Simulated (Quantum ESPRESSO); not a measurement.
# HRh under changes of volume

One of the cells (8.151 Å³/atom); the others are scaled copies at fixed shape and fractional positions:

```xyz
2
Lattice="0.0000 2.0125 2.0125 2.0125 0.0000 2.0125 2.0125 2.0125 0.0000" Properties=species:S:1:pos:R:3 pbc="T T T"
Rh    0.0000    0.0000    0.0000
H     2.0125    2.0125    2.0125
```

The cell comes from a database or a generator and needn't be the stable form of this composition.

| Item | Value |
| --- | --- |
| Program | Quantum ESPRESSO 7.5 |
| Functional | PBE |
| Potentials or basis | SSSP 1.3 efficiency PBE |
| Cutoff | 816 eV |
| Density cutoff | 6531 eV |
| k mesh | 11 × 11 × 11 |
| Occupations | fermi-dirac, width 0.05 eV |
| Spin | no spin polarisation |

| volume (Å³/atom) | energy over the lowest point (meV/atom) | pressure (GPa) |
| --- | --- | --- |
| 7.662 | 30.74 | 18.7 |
| 7.825 | 14.52 | 12.3 |
| 7.988 | 4.50 | 6.6 |
| 8.151 | 0.00 | 1.5 |
| 8.314 | 0.33 | -3.0 |
| 8.477 | ? | ? |
| 8.640 | 13.64 | -10.6 |

**Question.** What does the run at 8.477 Å³/atom give?

**Answer.** Energy over the lowest point 5.07 meV/atom; pressure -7.0 GPa.

Worked out: A Birch-Murnaghan fit of order 3 (a polynomial in V^(-2/3)) to the other rows has its minimum at 8.22 Å³/atom with B0 = V·E''(V) = 231 GPa and B' = 4.9. It gives 5.06 meV/atom at 8.477 Å³/atom, against the run's 5.07, and -dE/dV = -6.6 GPa, against -7.0.

Energies are extrapolated to zero smearing.

Time and hardware: 7 timed runs behind this (PBE single point; inputs of 2 atoms) needed 6.9 to 11 s of wall time each (median 11 s), on one thread of Arm Neoverse V1. Launch command: `OMP_NUM_THREADS=1 pw.x -in pw.in > pw.out`. The hosts were shared with other jobs, which can slow a run.
